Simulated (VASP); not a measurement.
A run of VASP 6.6.1 is set up as follows.

INCAR

```
ALGO = Normal ; EDIFF = 1E-7
ENCUT = 520 ; GGA = PE
ISIF = 2 ; ISMEAR = -1
ISPIN = 2 ; LASPH = True
LCHARG = False ; LMAXMIX = 4
LORBIT = 11 ; LREAL = False
LWAVE = False ; MAGMOM = 0 0 2 2 0 0 0 0
NBANDS = 45 ; NELM = 100
PREC = Accurate ; SIGMA = 0.05
```

The input KPOINTS:

```
k-points
0
Gamma
  6 6 3
```

File POSCAR:

```
BaCoS2
1.0
    3.2206500000     -3.2463000000      0.0000000000
    3.2206500000      3.2463000000      0.0000000000
    0.0000000000      0.0000000000      8.9406000000
Ba Co S
2 2 4
Direct
    0.2484670000      0.7419500000      0.8048890000
    0.7390620000      0.2424410000      0.1945620000
    0.2607610000      0.7534190000      0.4009380000
    0.7542530000      0.2534580000      0.5956080000
    0.2415500000      0.2479150000      0.5013490000
    0.7511440000      0.7443130000      0.4975490000
    0.2498090000      0.7500390000      0.1496650000
    0.7537290000      0.2537930000      0.8503490000
```

Potentials or basis: VASP PAW PBE potentials, release 64 (Ba_sv, Co, S).

Launch:

```sh
$ cat potpaw_PBE.64/Ba_sv/POTCAR potpaw_PBE.64/Co/POTCAR potpaw_PBE.64/S/POTCAR > POTCAR
$ mpirun -np 1 vasp_std > vasp.out
```

Task: Predict the band gap on the k mesh.

Result: None (metal or under the smearing width).

Task: Estimate the net moment.

Result: 4.41 μB per cell.

Stress tensor (GPa, compression positive):
```
-2.77 -0.11 -0.11
-0.11 -3.53  0.02
-0.11  0.02 -0.44
```

Spin-orbit coupling is left out, which matters for the levels of Ba.

Timing: the PBE single point behind this (8 atoms in its input) took 21 min (wall time) on one MPI rank of Intel Xeon Platinum 8488C (Sapphire Rapids). The host was shared with other jobs, which can slow a run.
